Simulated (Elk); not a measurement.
## AlN and the effect of the functional

```
Al N
1.0
     0.00000    2.18399    2.18399
     2.18399    0.00000    2.18399
     2.18399    2.18399    0.00000
Al N
1 1
Direct
  0.00000 0.00000 0.00000
  0.25000 0.25000 0.25000
```

Measurements of this composition are mostly on another form, of space group No. 186.

Kept alike: task band structure; k mesh 10 × 10 × 10; occupations fermi-dirac, width 0.05 eV; no spin polarisation. Program: Elk, all-electron APW+lo. The mesh is that of the run's cell of 2 atoms. No spin-orbit coupling.

| run | band gap (eV) |
| --- | --- |
| A | 4.843 |
| B | 3.321 |
| C | 3.236 |
| D | 3.192 |

Gaps are the smaller of the mesh's and the band path's.

**Question.** The runs differ in the functional alone: LDA; PBE; PBEsol; TB-mBJ. Which run is which?

**Answer.** Run A is TB-mBJ; run B is PBE; run C is LDA; run D is PBEsol. The band gap runs from 3.192 (PBEsol) to 4.843 eV (TB-mBJ). From PBE: LDA -0.085; PBEsol -0.129; TB-mBJ +1.522.

Wall times with 2 atoms in the input: LDA band structure, 40 s; PBE band structure, 45 s; PBEsol band structure, 45 s; TB-mBJ band structure, 2 min. They ran on 2 threads of Arm Neoverse V1. This isn't a like-for-like benchmark. The hosts were shared with other jobs, which can slow a run.
